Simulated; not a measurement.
**ZnCdTe under changes of volume**

One of the cells (26.917 Å³/atom); the others are scaled copies at fixed shape and fractional positions:

```
Te Cd Zn
1.0
     3.61040   -3.65713    0.00000
     3.61040    3.65713    0.00000
    -3.11474    0.00000    6.11573
Te Cd Zn
2 2 2
Direct
  0.95678 0.71488 0.77839
  0.71488 0.95678 0.27839
  0.43852 0.28241 0.57928
  0.28241 0.43852 0.07928
  0.04803 0.58281 0.39233
  0.58281 0.04803 0.89233
```

The cell comes from a database or a generator and needn't be the stable form of this composition.

| Quantity | Value |
| --- | --- |
| Program | unnamed code |
| Functional | PBE |
| Potentials or basis | built-in PAW |
| Cutoff | 420 eV (not typed: the program's choice for these potentials) |
| k mesh | 6 × 6 × 5 |
| Occupations | fermi-dirac, width 0.05 eV |
| Spin | no spin polarisation |

```tsv
volume (Å³/atom)	energy over the lowest point (meV/atom)	pressure (GPa)	largest force (eV/Å)
25.302	?	?	?
25.840	3.32	1.4	0.103
26.378	0.18	0.5	0.096
26.917	0.00	-0.4	0.099
27.455	2.45	-1.1	0.111
27.993	7.23	-1.7	0.139
28.532	14.07	-2.3	0.166
```

Task: What does the run at 25.302 Å³/atom give?

Result: Energy over the lowest point 9.80 meV/atom; pressure 2.5 GPa; largest force 0.120 eV/Å.

Worked out: A Birch-Murnaghan fit of order 3 (a polynomial in V^(-2/3)) to the other rows has its minimum at 26.68 Å³/atom with B0 = V·E''(V) = 41 GPa and B' = 5.0 at fixed shape and positions, which overstates the stiffness. It gives 9.81 meV/atom at 25.302 Å³/atom, against the run's 9.80, and -dE/dV = 2.5 GPa, against 2.5.

Energies are extrapolated to zero smearing.

Cost: 7 timed runs behind this (PBE single point; inputs of 6 atoms) took 36 to 57 s of wall time each (median 40 s), on 2 threads of Intel Xeon at 2.5 GHz (Skylake/Cascade Lake). Launch command: `dft run input.yaml --threads 2 --pin off --max-ram 5120MiB --backend cpu --events-out ev --progress --plain --runs-dir out`. The hosts were shared, and the program was a development build.
